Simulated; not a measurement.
# TiSe2: response to strain

TiSe2 is deformed so: equal xx and yy strain of -2 %. What stress and forces result, by LAPW, PAW and all-electron datasets made for the crystal?

A COD entry behind a cell of this session may itself be a prediction, so a difference from it is no test against experiment.

Program: an electronic-structure code. Level of theory: DFT PBEsol, scalar-relativistic. These are calculated values, not measurements.

## Step 1: Starting point

The structure is trigonal, space group P-3m1 (No. 164). Conventional cell: a = 3.536 Å, b = 3.536 Å, c = 6.004 Å, α = 90.00°, β = 90.00°, γ = 120.00°. Ti (site symmetry -3m) has 6 Se at 2.55 Å as nearest neighbours. Se (site symmetry 3m) is surrounded by 3 Ti at 2.55 Å.

Structure file:

```
Ti Se
1.0
     3.53600    0.00000    0.00000
    -1.76800    3.06227    0.00000
     0.00000    0.00000    6.00400
Ti Se
1 2
Direct
  0.00000 0.00000 0.00000
  0.33333 0.66667 0.25520
  0.66667 0.33333 0.74480
```

Atoms are numbered in the order of the input: Ti1, Se2, Se3.

## Step 2: After the deformation

Space group P-3m1 before, P-3m1 after.

## Step 3: Full-potential LAPW

input.yaml

```yaml
crystal:
  lattice:
    - [3.4652817705, 0.0, 0.0]
    - [-1.7326408852, 3.0010220446, 0.0]
    - [0.0, 0.0, 6.004]
  atoms:
    - { symbol: Ti, position: [0.0, 0.0, 0.0] }
    - { symbol: Se, position: [0.3333333333, 0.6666666667, 0.2552] }
    - { symbol: Se, position: [0.6666666667, 0.3333333333, 0.7448] }
kpoints:
  mp_grid: { grid: [12, 12, 6] }
  band_path:
    path:
      - [0.0, 0.0, 0.0]
      - [0.5, 0.0, 0.0]
      - [0.3333333333, 0.3333333333, 0.0]
      - [0.0, 0.0, 0.0]
      - [0.0, 0.0, 0.5]
      - [0.5, 0.0, 0.5]
      - [0.3333333333, 0.3333333333, 0.5]
      - [0.0, 0.0, 0.5]
      - [0.5, 0.0, 0.5]
    npoints: 5
scf:
  occupations: { method: fermi_dirac, width: 0.03 }
hamiltonian:
  xc: pbesol
  pseudopotentials: { kind: all_electron, lapw: { basis_error: 0.001 } }
output:
  forces: true
  stress: true
  eigenvalues: true
```

Command:

```bash
> dft run input.yaml --threads 1 --pin off --max-ram 6144MiB --backend cpu --events-out ev --progress --plain --runs-dir out
```

## Step 4: PAW on the default files

input.yaml

```yaml
crystal:
  lattice:
    - [3.4652817705, 0.0, 0.0]
    - [-1.7326408852, 3.0010220446, 0.0]
    - [0.0, 0.0, 6.004]
  atoms:
    - { symbol: Ti, position: [0.0, 0.0, 0.0] }
    - { symbol: Se, position: [0.3333333333, 0.6666666667, 0.2552] }
    - { symbol: Se, position: [0.6666666667, 0.3333333333, 0.7448] }
kpoints:
  mp_grid: { grid: [12, 12, 6] }
scf:
  occupations: { method: fermi_dirac, width: 0.03 }
hamiltonian:
  xc: pbesol
  pseudopotentials: { kind: paw }
output:
  forces: true
  stress: true
  eigenvalues: true
  efg: { contact_densities: true }
```

## Step 5: Datasets made for this crystal

Changes to input.yaml since step 4:

```diff
@@ -15,3 +15,3 @@
   xc: pbesol
-  pseudopotentials: { kind: paw }
+  pseudopotentials: { kind: all_electron, datasets: crystal }
 output:
```

(Steps that only read results are left out.)

**Question.** What will these runs give? Wanted: pressure; largest shear or deviatoric stress.

As calculated:

| quantity | value |
| --- | --- |
| pressure | LAPW 1.13, PAW 1.13, crystal datasets 1.12 GPa |
| largest shear or deviatoric stress (LAPW) | 0.08 GPa |

The largest part of the stress beyond the pressure is 0.08 GPa in size, in the zz component; the atoms are carried along and not relaxed. No run of the undeformed cell stands beside it, so the pressure holds what the given cell had before the change. PAW: stress within 0.01 GPa of LAPW, forces within 1 meV/Å. Crystal datasets: stress within 0.01 GPa of LAPW, forces within 1 meV/Å.

Time and hardware: 3 timed runs behind this (inputs of 3 atoms) took 12 to 75 s of wall time each, on one thread of Arm Neoverse V1. The hosts were shared with other jobs. The program was a development build.
